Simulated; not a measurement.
# BePd: one input, then a changed one

The cell is COD entry 9008808, as deposited and not checked against the literature; nothing was relaxed. The listed cell was then made from it by scaling, straining or moving an atom.

First run: DFT, PBE, all-electron LAPW, scalar-relativistic.

Command: `dft run input.yaml --threads 1 --pin off --max-ram 2048MiB --backend cpu --events-out ev --progress --plain --runs-dir out` The run took about 13 s on 1 thread of a shared machine.

```yaml
crystal:
  lattice:
    - [2.831629682, 0.0, 0.0]
    - [0.0, 2.831629682, 0.0]
    - [0.0, 0.0, 2.831629682]
  atoms:
    - { symbol: Be, position: [0.0, 0.0, 0.0] }
    - { symbol: Pd, position: [0.5, 0.5, 0.5] }
kpoints:
  mp_grid: { grid: [12, 12, 12] }
scf:
  occupations: { method: fermi_dirac, width: 0.08 }
hamiltonian:
  xc: pbe
  pseudopotentials: { kind: all_electron, lapw: { basis_error: 0.001 } }
output:
  forces: true
  stress: true
  eigenvalues: true
```

Result: converged; pressure -0.42 GPa; no gap on the k mesh; 8 SCF iterations.

Spin polarisation is left out, and whether a magnetic state lies lower isn't shown here.

A second input differs as follows:

```diff
@@ -10,5 +10,7 @@
   mp_grid: { grid: [12, 12, 12] }
 scf:
-  occupations: { method: fermi_dirac, width: 0.08 }
+  occupations: { method: fermi_dirac, width: 0.3 }
+  n_extra_bands: 0
+  max_iter: 75
 hamiltonian:
   xc: pbe
```

Problem. What is wrong with it, and what does the program do?

Solution. The fault is too few bands. The run refused before any iteration. The log ends:
```
Error: inconsistent input (scf.n_extra_bands, scf.occupations.method): n_bands = 16 leaves no empty band above the 16 bands per channel that the deck's 32 electrons occupy, and the occupations search for the Fermi level (a smearing at a finite width, or tetrahedra): a level found among occupied bands alone can fill a metal as an insulator; raise scf.n_extra_bands until at least 17 bands are solved (omitted, it auto-derives to 21) (see scf.n_extra_bands in the input reference)
```
